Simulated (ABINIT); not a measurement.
# Ti3Ag (P4/mmm) in ABINIT: band structure with PBEsol

Aim: the band structure of Ti3Ag with PBEsol.

All numbers are computed with ABINIT 10.8.3 (patched build); they aren't measurements. Logs are shortened: lines on timing, memory, paths and dates and some standing lists are left out, and cuts for length are marked. The log counts tension as positive stress, the text compression.

### 1 The crystal as given

It takes space group P4/mmm (No. 123, tetragonal). Conventional cell: a = 4.187 Å, b = 4.187 Å, c = 3.950 Å, α = 90.00°, β = 90.00°, γ = 90.00°. Ag (site symmetry 4/mmm) has 12 Ti at 2.88 to 2.96 Å as nearest neighbours. Ti (site symmetry 4/mmm) is surrounded by 8 Ti at 2.88 Å and 4 Ag at 2.96 Å. Ti (site symmetry mmm) is surrounded by 4 Ag at 2.88 Å and 8 Ti at 2.88 to 2.96 Å.

### 2 Band structure, PBEsol

Input file run.abi:

```
ndtset 2

pp_dirpath "./"
pseudos "Ag.upf, Ti.upf"

acell 3*1.0 Angstrom
rprim
     4.1870000000     0.0000000000     0.0000000000
     0.0000000000     4.1870000000     0.0000000000
     0.0000000000     0.0000000000     3.9500000000
ntypat 2
znucl 47 22
natom 4
typat 1 2 2 2
xred
     0.0000000000     0.0000000000     0.0000000000
     0.5000000000     0.5000000000     0.0000000000
     0.5000000000     0.0000000000     0.5000000000
     0.0000000000     0.5000000000     0.5000000000

ecut 42.0

ixc -116133

occopt 3
tsmear 0.05 eV

nstep 100

iomode 3
prtwf 0
prteig 0
prtebands 0
enunit 1
prtden1 1

kptopt1 1
ngkpt1 7 7 7
nshiftk1 1
shiftk1 0.0 0.0 0.0
nband1 33
tolvrs1 1.0e-10

iscf2 -2
getden2 1
nband2 39
nbdbuf2 4
tolwfr2 1.0e-11
kptopt2 -7
ndivsm2 8
prteig2 1
kptbounds2
     0.0000000000     0.0000000000     0.0000000000
     0.0000000000     0.5000000000     0.0000000000
     0.5000000000     0.5000000000     0.0000000000
     0.0000000000     0.0000000000     0.0000000000
     0.0000000000     0.0000000000     0.5000000000
     0.0000000000     0.5000000000     0.5000000000
     0.5000000000     0.5000000000     0.5000000000
     0.0000000000     0.0000000000     0.5000000000
```

Potentials or basis: PseudoDojo NC SR PBEsol v0.4.1 standard.

On the command line:

```bash
> mpirun --bind-to none -np 4 abinit run.abi > log 2>&1
```

run.abo:

```text
.Version 10.8.3 of ABINIT
 DATASET    1 : space group P4/m m m (#123); Bravais tP (primitive tetrag.)
================================================================================
 Values of the parameters that define the memory need for DATASET  1.
     intxc =       0    ionmov =       0      iscf =       7    lmnmax =       6
     lnmax =       6     mgfft =      48  mpssoang =       3    mqgrid =    3001
     natom =       4  nloc_mem =       1    nspden =       1   nspinor =       1
    nsppol =       1      nsym =      16    n1xccc =    2501    ntypat =       2
    occopt =       3   xclevel =       2
       mpw =        6126          nfft =      103680          nkpt =          40
================================================================================
================================================================================

 DATASET    2 : space group P4/m m m (#123); Bravais tP (primitive tetrag.)
================================================================================
 Values of the parameters that define the memory need for DATASET  2.
     intxc =       0    ionmov =       0      iscf =      -2    lmnmax =       6
     lnmax =       6     mgfft =      48  mpssoang =       3    mqgrid =    3001
     natom =       4  nloc_mem =       1    nspden =       1   nspinor =       1
    nsppol =       1      nsym =      16    n1xccc =    2501    ntypat =       2
    occopt =       3   xclevel =       2
       mpw =        6114          nfft =      103680          nkpt =          63
================================================================================
================================================================================

--------------------------------------------------------------------------------
------------- Echo of variables that govern the present computation ------------
--------------------------------------------------------------------------------
 -outvars: echo values of preprocessed input variables --------
            acell      1.8897261259E+00  1.8897261259E+00  1.8897261259E+00 Bohr
              amu      1.07868200E+02  4.78800000E+01
             ecut      4.20000000E+01 Hartree
           enunit           1
           getden1          0
           getden2          1
             iscf1          7
             iscf2         -2
                       outvar_i_n : Printing only first  50 k-points.
              ixc     -116133
           jdtset        1    2
                       outvar_i_n : Printing only first  50 k-points.
           kptopt1          1
[... 1140 lines left out ...]
       0.500000000000      0.000000000000      0.500000000000
       0.000000000000      0.500000000000      0.500000000000

 cartesian coordinates (angstrom) at end:
    1      0.00000000000000     0.00000000000000     0.00000000000000
    2      2.09350000000000     2.09350000000000     0.00000000000000
    3      2.09350000000000     0.00000000000000     1.97500000000000
    4      0.00000000000000     2.09350000000000     1.97500000000000
 length scales=  1.889726125908  1.889726125908  1.889726125908 bohr
              =  1.000000000000  1.000000000000  1.000000000000 angstroms
 Eigenvalues (   eV  ) for nkpt=  63  k points:
 kpt#   1, nband= 39, wtk=  1.00000, kpt=  0.0000  0.0000  0.0000 (reduced coord)
 -82.44960  -46.52889  -46.43680  -46.33564  -45.91018  -45.90789  -45.90789  -23.05014
 -23.05014  -23.02776  -22.83039  -22.79488  -22.79488  -22.57479  -22.57479  -22.51350
   3.33863    4.48875    4.53192    4.89061    4.89061    4.90167    7.22483    9.48807
   9.48807    9.52598    9.77324   10.05610   12.05888   12.05888   12.25745   12.25745
  12.29493   12.80486   13.11970   13.12550   13.44265   13.62238   13.93618
 kpt#   2, nband= 39, wtk=  1.00000, kpt=  0.0000  0.0625  0.0000 (reduced coord)
 -82.44960  -46.52802  -46.43751  -46.33600  -45.91017  -45.90788  -45.90768  -23.04781
 -23.04641  -23.02549  -22.83107  -22.79664  -22.79514  -22.57943  -22.57547  -22.51528
   3.37838    4.49988    4.54623    4.89413    4.89937    4.90849    7.24456    9.48525
   9.50006    9.52459    9.73078   10.05312   11.79662   11.96112   12.09815   12.24826
  12.50071   12.77937   13.10574   13.14304   13.40941   13.69517   13.93736
 kpt#   3, nband= 39, wtk=  1.00000, kpt=  0.0000  0.1250  0.0000 (reduced coord)
 -82.44960  -46.52543  -46.43965  -46.33702  -45.91017  -45.90788  -45.90709  -23.04098
 -23.03538  -23.01884  -22.83313  -22.80190  -22.79588  -22.59308  -22.57738  -22.52040
   3.49598    4.53066    4.58977    4.90419    4.92463    4.92818    7.29978    9.47714
   9.51775    9.53378    9.56567   10.07763   11.46134   11.72418   11.77738   12.22228
[... 347 lines left out ...]
   9.08199    9.36377    9.48290   10.55018   10.64819   10.67570   11.34924   11.60087
  11.94920   11.98673   12.14318   12.25403   12.76850   13.44841   17.07074
 kpt#  62, nband= 39, wtk=  1.00000, kpt=  0.0455  0.0455  0.5000 (reduced coord)
 -82.44957  -46.50839  -46.43678  -46.36092  -45.90775  -45.90765  -45.90495  -22.96851
 -22.95983  -22.92114  -22.85834  -22.77135  -22.76628  -22.71280  -22.68032  -22.63743
   4.76604    4.85747    5.05163    5.06198    5.06831    6.22856    6.42104    8.49555
   9.24308    9.31762    9.46622   10.68180   10.70982   10.74665   11.44867   11.60076
  11.83094   11.93460   12.07442   12.16344   12.79716   13.57421   17.55079
 kpt#  63, nband= 39, wtk=  1.00000, kpt=  0.0000  0.0000  0.5000 (reduced coord)
 -82.44957  -46.50919  -46.43611  -46.36084  -45.90774  -45.90774  -45.90482  -22.96556
 -22.96556  -22.91529  -22.84612  -22.77784  -22.77784  -22.68104  -22.68104  -22.66529
   4.74253    4.84693    5.04883    5.07674    5.07674    6.17645    6.41926    8.47092
   9.30168    9.30168    9.46135   10.72882   10.72882   10.78776   11.38901   11.78366
  11.78366   11.91063   11.92152   12.16534   12.80438   13.62694   17.79027

== END DATASET(S) ==============================================================
================================================================================

 -outvars: echo values of variables after computation  --------
            acell      1.8897261259E+00  1.8897261259E+00  1.8897261259E+00 Bohr
           etotal1    -3.3278919664E+02
            fcart1    -0.0000000000E+00 -0.0000000000E+00 -0.0000000000E+00
                      -0.0000000000E+00 -0.0000000000E+00 -0.0000000000E+00
                      -0.0000000000E+00 -0.0000000000E+00 -0.0000000000E+00
                      -0.0000000000E+00 -0.0000000000E+00 -0.0000000000E+00
            rprim      4.1870000000E+00  0.0000000000E+00  0.0000000000E+00
                       0.0000000000E+00  4.1870000000E+00  0.0000000000E+00
                       0.0000000000E+00  0.0000000000E+00  3.9500000000E+00
           strten1     2.2466635054E-04  2.2466635054E-04  1.4373933143E-04
                       0.0000000000E+00  0.0000000000E+00  0.0000000000E+00
           xangst      0.0000000000E+00  0.0000000000E+00  0.0000000000E+00
                       2.0935000000E+00  2.0935000000E+00  0.0000000000E+00
                       2.0935000000E+00  0.0000000000E+00  1.9750000000E+00
                       0.0000000000E+00  2.0935000000E+00  1.9750000000E+00
             xred      0.0000000000E+00  0.0000000000E+00  0.0000000000E+00
                       5.0000000000E-01  5.0000000000E-01  0.0000000000E+00
                       5.0000000000E-01  0.0000000000E+00  5.0000000000E-01
                       0.0000000000E+00  5.0000000000E-01  5.0000000000E-01
 Calculation completed.
```

Wall time 10 min (4 MPI ranks of Arm Neoverse N1, shared host); peak memory 0.52 GiB.

What came out:

```yaml
Free_energy: -9055.6554 eV
Pressure: -5.8 GPa
Band_gap_on_the_k_mesh: none (metal or under the smearing width)
Valence_electrons_inside_the_program's_atomic_spheres: Ag 16.27; Ti 9.50, 9.49
```

Stress tensor (GPa, compression positive):
```
-6.61  0.00  0.00
 0.00 -6.61  0.00
 0.00  0.00 -4.23
```

Levels at the corners of the path, in eV from the Fermi level:
```tsv
point	band 24	band 25	band 26	band 27	band 28	band 29	band 30	band 31
Γ	-0.51	-0.51	-0.47	-0.22	0.06	2.06	2.06	2.26
X	-1.66	-0.74	-0.59	-0.35	0.77	0.83	0.91	0.93
M	-2.51	-1.25	-0.44	-0.12	-0.07	-0.07	1.15	1.15
Γ	-0.51	-0.51	-0.47	-0.22	0.06	2.06	2.06	2.26
Z	-1.52	-0.69	-0.69	-0.53	0.73	0.73	0.79	1.39
R	-2.32	-1.14	-0.75	-0.41	-0.10	-0.08	0.97	1.06
A	-1.13	-0.88	0.13	0.18	0.18	0.46	0.74	0.83
Z	-1.52	-0.69	-0.69	-0.53	0.73	0.73	0.79	1.39
```
